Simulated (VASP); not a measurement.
A run of VASP 6.6.1 is set up as follows.

POSCAR

```
CaH2O2
1.0
    3.5890000000      0.0000000000      0.0000000000
   -1.7945000000      3.1081651742      0.0000000000
    0.0000000000      0.0000000000      4.9110000000
Ca O H
1 2 2
Direct
    0.0000000000      0.0000000000      0.0000000000
    0.6666666667      0.3333333333      0.2341000000
    0.3333333333      0.6666666667      0.7659000000
    0.6666666667      0.3333333333      0.4285000000
    0.3333333333      0.6666666667      0.5715000000
```

File INCAR.step1:

```
PREC = Accurate
ENCUT = 520
EDIFF = 1E-5
ISMEAR = 0
SIGMA = 0.02
LREAL = F
LASPH = T
NELM = 100
ALGO = Normal
ISIF = 2
LWAVE = T
LCHARG = F
GGA = PE
KPAR = 4
```

Contents of INCAR.step2:

```
PREC = Accurate
ENCUT = 520
EDIFF = 1E-7
ISMEAR = 0
SIGMA = 0.02
LREAL = F
LASPH = T
NELM = 100
ALGO = Normal
ISIF = 2
LWAVE = F
LCHARG = F
GGA = PE
LHFCALC = T
HFSCREEN = 0.2
PRECFOCK = Fast
ISTART = 1
KPAR = 4
```

KPOINTS

```
regular mesh
0
Gamma
  6 6 4
```

Contents of KPOINTS_OPT:

```
path GMKGALHA,LM,KH
10
line-mode
reciprocal
 0.0000000000  0.0000000000  0.0000000000  G
 0.5000000000  0.0000000000  0.0000000000  M

 0.5000000000  0.0000000000  0.0000000000  M
 0.3333333333  0.3333333333  0.0000000000  K

 0.3333333333  0.3333333333  0.0000000000  K
 0.0000000000  0.0000000000  0.0000000000  G

 0.0000000000  0.0000000000  0.0000000000  G
 0.0000000000  0.0000000000  0.5000000000  A

 0.0000000000  0.0000000000  0.5000000000  A
 0.5000000000  0.0000000000  0.5000000000  L

 0.5000000000  0.0000000000  0.5000000000  L
 0.3333333333  0.3333333333  0.5000000000  H

 0.3333333333  0.3333333333  0.5000000000  H
 0.0000000000  0.0000000000  0.5000000000  A

 0.5000000000  0.0000000000  0.5000000000  L
 0.5000000000  0.0000000000  0.0000000000  M

 0.3333333333  0.3333333333  0.0000000000  K
 0.3333333333  0.3333333333  0.5000000000  H
```

Potentials or basis: VASP PAW PBE potentials, release 64 (Ca_sv, O, H).

The run is started by

```console
$ cat potpaw_PBE.64/Ca_sv/POTCAR potpaw_PBE.64/O/POTCAR potpaw_PBE.64/H/POTCAR > POTCAR
$ cp INCAR.step1 INCAR
$ mpirun -np 4 vasp_std > vasp.out
$ cp INCAR.step2 INCAR
$ mpirun -np 4 vasp_std > vasp.out
```

Predict the band gap on the k mesh.

5.99 eV, direct.

Estimate the largest force.

0.417 eV/Å.

Estimate the pressure.

1.1 GPa.

Estimate the band gap along the path.

5.99 eV, direct.

Levels at the corners of the path, in eV from the valence-band top:
| point | band 10 | band 11 | band 12 | band 13 | band 14 | band 15 |
| --- | --- | --- | --- | --- | --- | --- |
| Γ | -1.16 | 0.00 | 0.00 | 5.99 | 9.79 | 10.27 |
| M | -0.89 | -0.73 | -0.63 | 8.04 | 9.39 | 9.70 |
| M | -0.89 | -0.73 | -0.63 | 8.04 | 9.39 | 9.70 |
| K | -1.25 | -1.25 | -0.22 | 8.91 | 9.26 | 9.26 |
| K | -1.25 | -1.25 | -0.22 | 8.91 | 9.26 | 9.26 |
| Γ | -1.16 | 0.00 | 0.00 | 5.99 | 9.80 | 10.27 |
| Γ | -1.16 | 0.00 | 0.00 | 5.99 | 9.80 | 10.27 |
| A | -0.99 | -0.21 | -0.21 | 7.56 | 9.29 | 10.10 |
| A | -0.99 | -0.21 | -0.21 | 7.56 | 9.29 | 10.10 |
| L | -1.02 | -0.99 | -0.35 | 8.93 | 9.82 | 10.33 |
| L | -1.02 | -0.99 | -0.35 | 8.93 | 9.82 | 10.33 |
| H | -1.11 | -1.08 | -0.87 | 10.16 | 10.16 | 10.58 |
| H | -1.11 | -1.08 | -0.87 | 10.16 | 10.16 | 10.58 |
| A | -0.99 | -0.21 | -0.21 | 7.56 | 9.29 | 10.10 |
| L | -1.02 | -0.99 | -0.35 | 8.93 | 9.82 | 10.33 |
| M | -0.89 | -0.73 | -0.63 | 8.04 | 9.39 | 9.70 |
| K | -1.25 | -1.25 | -0.22 | 8.91 | 9.26 | 9.26 |
| H | -1.11 | -1.08 | -0.87 | 10.16 | 10.16 | 10.58 |

Caveat: the PAW data sets were made with another functional, which shifts forces and pressure a little.

The HSE06 band structure behind this (5 atoms in its input) took 12 min of wall time on 4 MPI ranks of Intel Xeon 6975P-C (Granite Rapids). The host was shared, so the time is rough.
